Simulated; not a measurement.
# ZrO₂: checking a database structure before trusting its electric field gradients

The cell is an entry of the Crystallography Open Database (COD; perhaps a calculated or model structure), atoms as given.

```cif
data_ZrO2
_symmetry_space_group_name_H-M 'P2_1/c'
_symmetry_Int_Tables_number 14
_cell_length_a 5.1487
_cell_length_b 5.2023
_cell_length_c 5.3231
_cell_angle_alpha 90.000
_cell_angle_beta 99.164
_cell_angle_gamma 90.000
loop_
_atom_site_label
_atom_site_type_symbol
_atom_site_symmetry_multiplicity
_atom_site_Wyckoff_symbol
_atom_site_fract_x
_atom_site_fract_y
_atom_site_fract_z
Zr Zr 4 e 0.2762 0.0397 0.2090
O5 O 4 e 0.4490 0.7559 0.4792
O9 O 4 e 0.0694 0.3315 0.3463
```

One atom of each set is listed.

The numbers come from a DFT calculation (PBE, plane waves and PAW (field gradients read without the response of the frozen cores, which leaves them typically 4 to 6 % off), scalar-relativistic, 420 eV cutoff, Γ-centred 5×5×5 k-points, Fermi–Dirac smearing 0.02 eV).

Problem. Do the atoms and the cell lie near the calculated equilibrium?

Solution. Nearly. The largest force is 0.14 eV/Å, on atom 2 (Zr: 7 O at 2.05–2.27 Å), and the pressure is 4.9 GPa.

Timing: the run behind this (12 atoms in its input) took 24 s (wall time) on one thread of Intel Xeon Platinum 8259CL (Skylake/Cascade Lake), with a peak memory of 0.58 GiB. The host was shared, so the time is rough. The program was a development build.
